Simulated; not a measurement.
# Antisite pairs in Si2N2O

Computed with an electronic-structure code, DFT PBE, scalar-relativistic, plane waves, PAW.

Settings: cutoff 420 eV, Γ-centred mesh 5×4×4 on the computed 20-atom cell, Gaussian smearing of 0.02 eV; no spin polarisation.

The ordered crystal (Cmc2_1, 12.18 Å³/atom, a gap on the mesh of 4.90 eV), relaxed at this level:

```cif
data_structure
_symmetry_space_group_name_H-M 'Cmc2_1'
_symmetry_Int_Tables_number 36
_cell_length_a 8.9643
_cell_length_b 5.5488
_cell_length_c 4.8971
_cell_angle_alpha 90.000
_cell_angle_beta 90.000
_cell_angle_gamma 90.000
_cell_volume 243.59
loop_
_atom_site_label
_atom_site_type_symbol
_atom_site_symmetry_multiplicity
_atom_site_Wyckoff_symbol
_atom_site_fract_x
_atom_site_fract_y
_atom_site_fract_z
_atom_site_occupancy
Si1 Si 8 b 0.17700 0.84963 0.72444 1
N1 N 8 b 0.21941 0.87647 0.38030 1
O1 O 4 a 0.50000 0.29062 0.77452 1
```

The crystal stands on its own mesh of 6×6×6. The changed cells were relaxed on coarser meshes and computed once more on meshes like the one named, which can leave forces up to 0.25 eV/Å.

In a supercell of 20 atoms, with 8 N and 4 O sites, pairs of N and O were exchanged at random and each cell relaxed without symmetry:

| pairs | E − E(crystal) (eV a cell) | per pair (eV) | gap on mesh (eV) |
| --- | --- | --- | --- |
| 1 | 2.04 | 2.04 | 4.05 |
| 3 | 5.27 | 1.76 | 3.75 |
| 3 | 5.39 | 1.80 | 3.75 |

Estimate the equilibrium share of O on N sites against temperature.

For dilute pairs, mass action gives x_A x_B = exp(−ΔE/k_BT) for the shares of wrong atoms on the two sublattices. Equal numbers of wrong atoms make x on the N sites √(4/8) exp(−ΔE/2k_BT). With ΔE = 2.04 eV from the most dilute cell: 2e-9 at 600 K, 5e-6 at 1000 K, 3e-4 at 1500 K. One per cent is reached near 2780 K, if the crystal still stands there. One draw in a small cell holds the two wrong atoms close to each other and to their images, while the law wants them far apart, so ΔE is uncertain by tenths of an eV, in stiff covalent crystals by an eV or more; vibrations are left out.

Do the pairs interact, and at what temperature would the most disordered cell pay for itself?

The cost per pair goes from 2.04 to 1.78 eV (mean of the cells with that many pairs), nearly additive. Choosing 3 of 8 and 3 of 4 sites gives ln Ω = 5.4, so energy and entropy balance at T = ΔE/(k_B ln Ω) = 5.33 eV / (5.4 k_B) ≈ 11400 K; a small cell undercounts Ω and short-range order lowers the energy, while the ordered crystal gains entropy from its own antisites, so this gives only the scale of a transition. It lies above the melting point of any such solid.

An odd mesh misses points on the zone edge, so a gap read on it can be too wide.

Cost: 6 runs of about 3 core-minutes in all (earlier runs that led there not counted), on AMD EPYC 9R45 (Zen 5) (shared hosts).

Exchanging N and O is costly in every cell computed, which fits the well-known anion order of silicon oxynitride. In the ordered crystal, nitrogen binds three silicon atoms and oxygen bridges two, so each anion's valence is matched by its Si–X bonds. An exchange leaves oxygen overbonded on the threefold site and nitrogen underbonded on the bridge, a local penalty that relaxation does not remove. The somewhat lower cost per pair in the cells with three pairs probably reflects neighbouring wrong anions partly compensating each other's bonding and charge, though the particular arrangement drawn for the single pair could account for it as well.

Most of the gap narrowing comes with the first exchange. This suggests that underbonded nitrogen lifts N 2p lone-pair states above the original valence band edge, since nitrogen is less electronegative than oxygen and here lacks its third silicon neighbour. The energies concern stoichiometric exchange only, and don't limit how much oxygen could enter nitrogen sites when charge is balanced by silicon vacancies.
